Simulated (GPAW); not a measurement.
# Al (Fm-3m) in GPAW: further runs

One crystal, Al, is run at these levels: PBE, r2SCAN; tasks: equation of state.

All numbers are computed with GPAW 26.7.0; they aren't measurements. Logs are shortened: lines on timing, memory, paths and dates and some standing lists are left out, and cuts for length are marked. The log counts tension as positive stress, the text compression.

**Measured values to compare with.**

“The interpretation of polycrystalline coherent inelastic neutron scattering from aluminium”, 2013, pmc:3831299 quotes, for a bulk crystal of Al: bulk modulus 76.9 GPa.

The results are compared with them further down.

## (1) The crystal as given

Symmetry: Fm-3m, No. 225, cubic system. Conventional cell: a = 4.050 Å, b = 4.050 Å, c = 4.050 Å, α = 90.00°, β = 90.00°, γ = 90.00°. Around Al (site symmetry m-3m) lie 12 Al at 2.86 Å.

## (2) Equation of state, PBE

run.py

```python
from ase.eos import EquationOfState
from ase.io import Trajectory, read
from ase.units import GPa
from gpaw import GPAW, PW, setup_paths

setup_paths.insert(0, '.')

atoms = read('POSCAR')

traj = Trajectory('eos.traj', 'w')
volumes, energies = [], []
for x in [0.94, 0.96, 0.98, 1.0, 1.02, 1.04, 1.06]:
    a = atoms.copy()
    a.set_cell(atoms.cell * x**(1 / 3), scale_atoms=True)
    calc = GPAW(mode=PW(600),
                xc='PBE',
                kpts={'size': (11, 11, 11), 'gamma': True},
                occupations={'name': 'fermi-dirac', 'width': 0.05},
                nbands=7,
                convergence={'density': 1e-05, 'energy': 1e-05},
                maxiter=150,
                txt=f'eos-{x:.2f}.txt')
    a.calc = calc
    energies.append(a.get_potential_energy(force_consistent=True))
    volumes.append(a.get_volume())
    p = -a.get_stress()[:3].mean() / GPa
    calc.write(f'eos-{x:.2f}.gpw')
    traj.write(a)
    print(f'{x:.2f} {volumes[-1]:10.4f} A^3 {energies[-1]:14.6f} eV {p:9.3f} GPa', flush=True)

v0, e0, B = EquationOfState(volumes, energies, eos='birchmurnaghan').fit()
print(f'V0 = {v0:.4f} A^3, E0 = {e0:.6f} eV, B0 = {B / GPa:.2f} GPa')
```

POSCAR

```
Al
1.0
    0.0000000000      2.0248050000      2.0248050000
    2.0248050000      0.0000000000      2.0248050000
    2.0248050000      2.0248050000      0.0000000000
Al
1
Direct
    0.0000000000      0.0000000000      0.0000000000
```

Potentials or basis: PAW data sets generated in the run's folder for this functional, pw.

The run is started by

```
$ gpaw-setup -f PBE Al
$ OMP_NUM_THREADS=1 python run.py
```

Standard output:

```text
__  _  _
 | _ |_)|_||  |
 |__||  | ||/\| - 26.7.0

Input parameters:
  mode=PW(ecut=600.0),
  convergence={'density': 1e-05, 'energy': 1e-05},
  kpts=MonkhorstPack(size=(11, 11, 11), gamma=True),
  maxiter=150,
  nbands=7,
  occupations=Occupations(name='fermi-dirac', width=0.05),
  xc=XC(name='PBE')

Diagonalizing LCAO Hamiltonian
Converting LCAO to pw mode

       Al

Atoms  # Å, Bohr magnetons
|   | symbol |        x |        y |        z |    initial magnetic moments |
|---|--------|----------|----------|----------|-----------------------------|
| 0 |     Al | 0.000000 | 0.000000 | 0.000000 | ( 0.0000,  0.0000,  0.0000) |

Unit cell  # Å
| periodic |        x |        y |        z |  lengths |    angles |
|----------|----------|----------|----------|----------|-----------|
|      yes | 0.000000 | 1.983471 | 1.983471 | 2.805051 | 60.000000 |
|      yes | 1.983471 | 0.000000 | 1.983471 | 2.805051 | 60.000000 |
|      yes | 1.983471 | 1.983471 | 0.000000 | 2.805051 | 60.000000 |

Number of symmetries: 48
Symmetry operations  # r_c * U_cc + t_c -> r_c
|    | kind |            matrix            |
|----|------|------------------------------|
|  0 |  σ   |  1, 0, 0,  1, 0,-1,  1,-1, 0 |
|  1 |  C2  |  1, 0, 0,  1,-1, 0,  1, 0,-1 |
|  2 |  E   |  1, 0, 0,  0, 1, 0,  0, 0, 1 |
|  3 |  σ   |  1, 0, 0,  0, 0, 1,  0, 1, 0 |
|  4 |  C4  |  1, 0,-1,  1, 0, 0,  1,-1, 0 |
|  5 |  S6  |  1, 0,-1,  1,-1, 0,  1, 0, 0 |
|  6 |  σ   |  1, 0,-1,  0, 1,-1,  0, 0,-1 |
|  7 |  C3  |  1, 0,-1,  0, 0,-1,  0, 1,-1 |
|  8 |  S6  |  1,-1, 0,  1, 0, 0,  1, 0,-1 |
|  9 |  C4  |  1,-1, 0,  1, 0,-1,  1, 0, 0 |
| 10 |  C3  |  1,-1, 0,  0,-1, 1,  0,-1, 0 |
| 11 |  σ   |  1,-1, 0,  0,-1, 0,  0,-1, 1 |
| 12 |  σ   |  0, 1, 0,  1, 0, 0,  0, 0, 1 |
| 13 |  C4  |  0, 1, 0,  0, 1,-1, -1, 1, 0 |
| 14 |  C3  |  0, 1, 0,  0, 0, 1,  1, 0, 0 |
| 15 |  S6  |  0, 1, 0, -1, 1, 0,  0, 1,-1 |
| 16 |  C2  |  0, 1,-1,  1, 0,-1,  0, 0,-1 |
| 17 |  σ   |  0, 1,-1,  0, 1, 0, -1, 1, 0 |
| 18 |  S4  |  0, 1,-1,  0, 0,-1,  1, 0,-1 |
| 19 |  C4  |  0, 1,-1, -1, 1, 0,  0, 1, 0 |
| 20 |  C3  |  0, 0, 1,  1, 0, 0,  0, 1, 0 |
| 21 |  σ   |  0, 0, 1,  0, 1, 0,  1, 0, 0 |
| 22 |  S6  |  0, 0, 1,  0,-1, 1, -1, 0, 1 |
| 23 |  C4  |  0, 0, 1, -1, 0, 1,  0,-1, 1 |
| 24 |  S4  |  0, 0,-1,  1, 0,-1,  0, 1,-1 |
| 25 |  C3  |  0, 0,-1,  0, 1,-1,  1, 0,-1 |
| 26 |  C2  |  0, 0,-1,  0,-1, 0, -1, 0, 0 |
| 27 |  S6  |  0, 0,-1, -1, 0, 0,  0,-1, 0 |
| 28 |  S4  |  0,-1, 1,  1,-1, 0,  0,-1, 0 |
| 29 |  C4  |  0,-1, 1,  0, 0, 1, -1, 0, 1 |
| 30 |  C2  |  0,-1, 1,  0,-1, 0,  1,-1, 0 |
| 31 |  σ   |  0,-1, 1, -1, 0, 1,  0, 0, 1 |
| 32 |  C3  |  0,-1, 0,  1,-1, 0,  0,-1, 1 |
| 33 |  S6  |  0,-1, 0,  0, 0,-1, -1, 0, 0 |
| 34 |  S4  |  0,-1, 0,  0,-1, 1,  1,-1, 0 |
| 35 |  C2  |  0,-1, 0, -1, 0, 0,  0, 0,-1 |
| 36 |  C2  | -1, 1, 0,  0, 1, 0,  0, 1,-1 |
| 37 |  S6  | -1, 1, 0,  0, 1,-1,  0, 1, 0 |
| 38 |  S4  | -1, 1, 0, -1, 0, 1, -1, 0, 0 |
| 39 |  C3  | -1, 1, 0, -1, 0, 0, -1, 0, 1 |
| 40 |  S6  | -1, 0, 1,  0, 0, 1,  0,-1, 1 |
| 41 |  C2  | -1, 0, 1,  0,-1, 1,  0, 0, 1 |
| 42 |  C3  | -1, 0, 1, -1, 1, 0, -1, 0, 0 |
| 43 |  S4  | -1, 0, 1, -1, 0, 0, -1, 1, 0 |
| 44 |  C2  | -1, 0, 0,  0, 0,-1,  0,-1, 0 |
| 45 |  i   | -1, 0, 0,  0,-1, 0,  0, 0,-1 |
| 46 |  σ   | -1, 0, 0, -1, 1, 0, -1, 0, 1 |
| 47 |  C2  | -1, 0, 0, -1, 0, 1, -1, 1, 0 |

BZ-sampling:
  Number of BZ points: 1331
  Number of IBZ points: 56

  Monkhorst-Pack size: [11, 11, 11]
  Monkhorst-Pack shift: [0, 0, 0]

K-points  # in reciprocal-cell coordinates
|     |                                coordinates |     weight |
|-----|--------------------------------------------|------------|
|   0 | (  0.00000000,   0.00000000,   0.00000000) | 0.00075131 |
|   1 | (  0.09090909,   0.09090909,   0.00000000) | 0.00450789 |
|   2 | (  0.09090909,   0.09090909,   0.09090909) | 0.00601052 |
|   3 | (  0.18181818,   0.09090909,   0.09090909) | 0.00901578 |
|   4 | (  0.18181818,   0.18181818,   0.00000000) | 0.00450789 |
|   5 | (  0.18181818,   0.18181818,   0.09090909) | 0.01803156 |
|   6 | (  0.18181818,   0.18181818,   0.18181818) | 0.00601052 |
|   7 | (  0.27272727,   0.18181818,   0.09090909) | 0.01803156 |
|   8 | (  0.27272727,   0.18181818,   0.18181818) | 0.01803156 |
|   9 | (  0.27272727,   0.27272727,   0.00000000) | 0.00450789 |
| ... |                                            |            |
|  55 | (  0.45454545,   0.45454545,   0.45454545) | 0.00601052 |

Plane wave coefficients: 534
Cutoff: 600.0 eV

Spin-components: 1 (collinear spins)
Bands:           7
Projectors:      5
Spin-degeneracy: 2
Datatype:        complex128

Parallelization:
  kpt:    1
  domain: 1
  band:   1

Density:
  Valence electrons: 3.0
  Components: 1
  Grid points: [16 16 16]
  Charge: 0.0  # |e|

Potential:
  Grid points: [16 16 16]

species:
  Al:
    name:    Aluminium
    Z:       13.0
    valence: 3
    core:    10
    charge:  0.0  # [|e|]
    compensation charges:
      type: gauss
      rc: 0.34  # [Å]
      lmax: 2
    cutoffs:
      filter: 1.91  # [Å]
      core: 2.36  # [Å]
    projectors
    | kind |    occ | energy [eV] | rcut [Å] |
    |------|--------|-------------|----------|
    |   3s |  2.000 |      -7.753 |    1.085 |
    |   3p |  1.000 |      -2.712 |    1.085 |
    |    s |        |      19.459 |    1.085 |
    |    p |        |      24.499 |    1.085 |
    |    d |        |       0.000 |    1.085 |

    Using partial waves for Al as LCAO basis

Reference energy: -6603.423480  # eV

eigensolver:
  PPCG
  Converge bands: occupied
  niter=2

density mixing:
  MSR1-Mixer
  Pratt-step length: 0.05
  Maximum mixing coefficient: 0.75
  Old densities: 10
  SVD Regularization: 0.005
  Good broyden scale: 1.0
  Trust region scale: 1.0
  Backstep threshold: 4.0
  History deletion threshold: 6.0
  Fourier metric: weight=20.0, sigma=0.015

occupation numbers:
  Fermi-Dirac:
    width: 0.0500  # eV

poisson solver:
  ecut: 4800.0  # eV

xc functional:
  name: PBE with 2 nearest neighbor stencil

convergence criteria:
- Maximum integral of absolute [dens]ity change: 1e-05 electrons / valence electron
- Maximum [total energy] change in last 3 cyles: 1e-05 eV / valence electron
- Maximum integral of absolute [eigenst]ate change: 4e-08 eV^2 / valence electron
maximum number of iterations: 150

SCF iterations
|iter     | |      energy | eigst |  dens |
|---------|-|-------------|-------|-------|
|iter:   1| |   -3.726049 | -0.22 |       |
|iter:   2| |   -3.726643 | -3.49 | -0.98 |
|iter:   3| |   -3.730251 | -3.27 | -1.01 |
|iter:   4| |   -3.730944 | -3.96 | -1.56 |
|iter:   5| |   -3.730952 | -6.17 | -2.95 |
|iter:   6| |   -3.730954c| -6.62 | -3.36 |
|iter:   7| |   -3.730954c| -8.69c| -4.67 |
|iter:   8| |   -3.730954c| -9.18c| -5.16c|

Converged in 8 steps
Energy contributions relative to reference atoms: (reference = -6603.423480)

Energy contributions:
  Kinetic:           5.763236
  Coulomb:          -3.346692
  Zero:             -0.008177
  External:          0.000000
  Xc:               -6.137368
  Entropy:          -0.003904
  Spinorbit:         0.000000
  ----------------------------
  Free energy:      -3.732906
  Extrapolated:     -3.730954

dipole moment: (-6.801185, -6.801185, -6.801185)  # |e|*Ang

Fermi level: 7.704
Eigenvalues  # (at kpt = [0.000, 0.000, 0.000])
| band index |      eig [eV] | occ [0-2] |
|------------|---------------|-----------|
|          0 |        -3.824 |     2.000 |
|          1 |        20.648 |     0.000 |
|          2 |        20.648 |     0.000 |
|          3 |        20.648 |     0.000 |
|          4 |        22.576 |     0.000 |
|          5 |        22.576 |     0.000 |
|          6 |        22.576 |     0.000 |

No gap
No difference between direct/indirect transitions

Stress tensor  # eV/Ang^3
|         x |         y |         z |
|-----------|-----------|-----------|
| -0.032680 |  0.000000 |  0.000000 |
|  0.000000 | -0.032680 |  0.000000 |
|  0.000000 |  0.000000 | -0.032680 |

# Writing to eos-0.94.gpw (mode='')
```

eos-0.98.txt:

```text
SCF iterations
|iter     | |      energy | eigst |  dens |
|---------|-|-------------|-------|-------|
|iter:   1| |   -3.742670 | -0.23 |       |
|iter:   2| |   -3.742988 | -3.49 | -0.98 |
|iter:   3| |   -3.743908 | -3.36 | -1.00 |
|iter:   4| |   -3.744295 | -4.01 | -1.55 |
|iter:   5| |   -3.744302 | -6.10 | -2.95 |
|iter:   6| |   -3.744303c| -6.58 | -3.37 |
|iter:   7| |   -3.744303c| -8.62c| -4.64 |
|iter:   8| |   -3.744303c| -9.18c| -5.13c|

Converged in 8 steps
Energy contributions relative to reference atoms: (reference = -6603.423480)

Energy contributions:
  Kinetic:           4.223696
  Coulomb:          -2.194067
  Zero:             -0.006887
  External:          0.000000
  Xc:               -5.765058
  Entropy:          -0.003974
  Spinorbit:         0.000000
  ----------------------------
  Free energy:      -3.746290
  Extrapolated:     -3.744303

dipole moment: (-6.899894, -6.899894, -6.899894)  # |e|*Ang

Fermi level: 7.303
Eigenvalues  # (at kpt = [0.000, 0.000, 0.000])
| band index |      eig [eV] | occ [0-2] |
|------------|---------------|-----------|
|          0 |        -3.941 |     2.000 |
|          1 |        20.000 |     0.000 |
|          2 |        20.000 |     0.000 |
|          3 |        20.000 |     0.000 |
|          4 |        21.602 |     0.000 |
|          5 |        21.602 |     0.000 |
|          6 |        21.602 |     0.000 |

No gap
No difference between direct/indirect transitions

Stress tensor  # eV/Ang^3
|         x |         y |         z |
|-----------|-----------|-----------|
| -0.008410 |  0.000000 |  0.000000 |
|  0.000000 | -0.008410 | -0.000000 |
|  0.000000 | -0.000000 | -0.008410 |

# Writing to eos-0.98.gpw (mode='')
```

Wall time 28 s (1 thread of Intel Xeon Platinum 8488C (Sapphire Rapids), shared host); peak memory 0.16 GiB.

What came out:

```
Equilibrium volume                      : 16.54 Å³/atom
Bulk modulus                            : 79 GPa
Pressure derivative of the bulk modulus : 4.5
```

Energy against volume, from the lowest point:
```
volume (Å³/atom)  energy (meV/atom)
          15.607              14.45
          15.939               5.74
          16.271               1.07
          16.603               0.00
          16.935               2.17
          17.267               7.25
          17.599              14.90
```

## (3) Equation of state, r2SCAN

Changes to run.py since step 2:

```diff
@@ -1 +1,3 @@
+import spglib
+from ase import Atoms
 from ase.eos import EquationOfState
@@ -3,7 +5,8 @@
 from ase.units import GPa
-from gpaw import GPAW, PW, setup_paths
+from gpaw import GPAW, PW
 
-setup_paths.insert(0, '.')
-
-atoms = read('POSCAR')
+atoms = read('Al.cif')
+cell, positions, numbers = spglib.find_primitive(
+    (atoms.cell[:], atoms.get_scaled_positions(), atoms.numbers), symprec=1e-4)
+atoms = Atoms(numbers, cell=cell, scaled_positions=positions, pbc=True)
 
@@ -15,3 +18,3 @@
     calc = GPAW(mode=PW(600),
-                xc='PBE',
+                xc='MGGA_X_R2SCAN+MGGA_C_R2SCAN',
                 kpts={'size': (11, 11, 11), 'gamma': True},
```

Al.cif

```cif
data_Al
_cell_length_a 4.04961000
_cell_length_b 4.04961000
_cell_length_c 4.04961000
_cell_angle_alpha 90.00000000
_cell_angle_beta 90.00000000
_cell_angle_gamma 90.00000000
_space_group_name_H-M_alt 'Fm-3m'
_space_group_name_Hall '-F 4 2 3'
_space_group_IT_number 225
loop_
_space_group_symop_operation_xyz
'x,y,z'
'-x,-y,-z'
'-y,x,z'
'y,-x,-z'
'-x,-y,z'
'x,y,-z'
'y,-x,z'
'-y,x,-z'
'x,-y,-z'
'-x,y,z'
'-y,-x,-z'
'y,x,z'
'-x,y,-z'
'x,-y,z'
'y,x,-z'
'-y,-x,z'
'z,x,y'
'-z,-x,-y'
'z,-y,x'
'-z,y,-x'
'z,-x,-y'
'-z,x,y'
'z,y,-x'
'-z,-y,x'
'-z,x,-y'
'z,-x,y'
'-z,-y,-x'
'z,y,x'
'-z,-x,y'
'z,x,-y'
'-z,y,x'
'z,-y,-x'
'y,z,x'
'-y,-z,-x'
'x,z,-y'
'-x,-z,y'
'-y,z,-x'
'y,-z,x'
'-x,z,y'
'x,-z,-y'
'-y,-z,x'
'y,z,-x'
'-x,-z,-y'
'x,z,y'
'y,-z,-x'
'-y,z,x'
'x,-z,y'
'-x,z,-y'
'x,y+1/2,z+1/2'
'-x,-y+1/2,-z+1/2'
'-y,x+1/2,z+1/2'
[... 62 lines left out ...]
'-z+1/2,-x,-y+1/2'
'z+1/2,-y,x+1/2'
'-z+1/2,y,-x+1/2'
'z+1/2,-x,-y+1/2'
'-z+1/2,x,y+1/2'
'z+1/2,y,-x+1/2'
'-z+1/2,-y,x+1/2'
'-z+1/2,x,-y+1/2'
'z+1/2,-x,y+1/2'
'-z+1/2,-y,-x+1/2'
'z+1/2,y,x+1/2'
'-z+1/2,-x,y+1/2'
'z+1/2,x,-y+1/2'
'-z+1/2,y,x+1/2'
'z+1/2,-y,-x+1/2'
'y+1/2,z,x+1/2'
'-y+1/2,-z,-x+1/2'
'x+1/2,z,-y+1/2'
'-x+1/2,-z,y+1/2'
'-y+1/2,z,-x+1/2'
'y+1/2,-z,x+1/2'
'-x+1/2,z,y+1/2'
'x+1/2,-z,-y+1/2'
'-y+1/2,-z,x+1/2'
'y+1/2,z,-x+1/2'
'-x+1/2,-z,-y+1/2'
'x+1/2,z,y+1/2'
'y+1/2,-z,-x+1/2'
'-y+1/2,z,x+1/2'
'x+1/2,-z,y+1/2'
'-x+1/2,z,-y+1/2'
'x+1/2,y+1/2,z'
'-x+1/2,-y+1/2,-z'
'-y+1/2,x+1/2,z'
'y+1/2,-x+1/2,-z'
'-x+1/2,-y+1/2,z'
'x+1/2,y+1/2,-z'
'y+1/2,-x+1/2,z'
'-y+1/2,x+1/2,-z'
'x+1/2,-y+1/2,-z'
'-x+1/2,y+1/2,z'
'-y+1/2,-x+1/2,-z'
'y+1/2,x+1/2,z'
'-x+1/2,y+1/2,-z'
'x+1/2,-y+1/2,z'
'y+1/2,x+1/2,-z'
'-y+1/2,-x+1/2,z'
'z+1/2,x+1/2,y'
'-z+1/2,-x+1/2,-y'
'z+1/2,-y+1/2,x'
'-z+1/2,y+1/2,-x'
'z+1/2,-x+1/2,-y'
'-z+1/2,x+1/2,y'
'z+1/2,y+1/2,-x'
'-z+1/2,-y+1/2,x'
'-z+1/2,x+1/2,-y'
'z+1/2,-x+1/2,y'
'-z+1/2,-y+1/2,-x'
'z+1/2,y+1/2,x'
'-z+1/2,-x+1/2,y'
'z+1/2,x+1/2,-y'
'-z+1/2,y+1/2,x'
'z+1/2,-y+1/2,-x'
'y+1/2,z+1/2,x'
'-y+1/2,-z+1/2,-x'
'x+1/2,z+1/2,-y'
'-x+1/2,-z+1/2,y'
'-y+1/2,z+1/2,-x'
'y+1/2,-z+1/2,x'
'-x+1/2,z+1/2,y'
'x+1/2,-z+1/2,-y'
'-y+1/2,-z+1/2,x'
'y+1/2,z+1/2,-x'
'-x+1/2,-z+1/2,-y'
'x+1/2,z+1/2,y'
'y+1/2,-z+1/2,-x'
'-y+1/2,z+1/2,x'
'x+1/2,-z+1/2,y'
'-x+1/2,z+1/2,-y'
loop_
_atom_site_label
_atom_site_type_symbol
_atom_site_symmetry_multiplicity
_atom_site_Wyckoff_symbol
_atom_site_fract_x
_atom_site_fract_y
_atom_site_fract_z
_atom_site_occupancy
Al1 Al 4 a 0.0000000000 0.0000000000 0.0000000000 1
```

Potentials or basis: GPAW PAW data sets (gpaw-data 1.2.1), pw.

The run is started by

```
$ OMP_NUM_THREADS=1 python run.py
```

Run time: 1.9 min. Hardware: 1 thread of Intel Xeon Platinum 8488C (Sapphire Rapids), shared host; peak memory 0.34 GiB.

It converged, with:

* Equilibrium volume: 15.97 Å³/atom (rough: see the caveat)
* Bulk modulus: 91 GPa (rough)

Energy against volume, from the lowest point:
```
volume (Å³/atom)  energy (meV/atom)
          15.607               2.38
          15.939               0.00
          16.271               1.60
          16.603               6.75
          16.935              15.08
          17.267              26.29
          17.599              40.05
```

Caveat: the PAW data sets were made with another functional, which shifts forces and pressure a little.

## (4) How close it comes

Step 2. Measured bulk modulus of Al: 76.9 GPa (quoted in “The interpretation of polycrystalline coherent inelastic neutron scattering from aluminium”, 2013, pmc:3831299). This calculation gives 79 GPa (+3.1 %). The fit is for a static lattice scaled at fixed shape and fixed fractional positions. The cell as given is a measured one (16.60 Å³/atom); PBE puts the equilibrium volume -0.4 % from it, thermal expansion not counted.
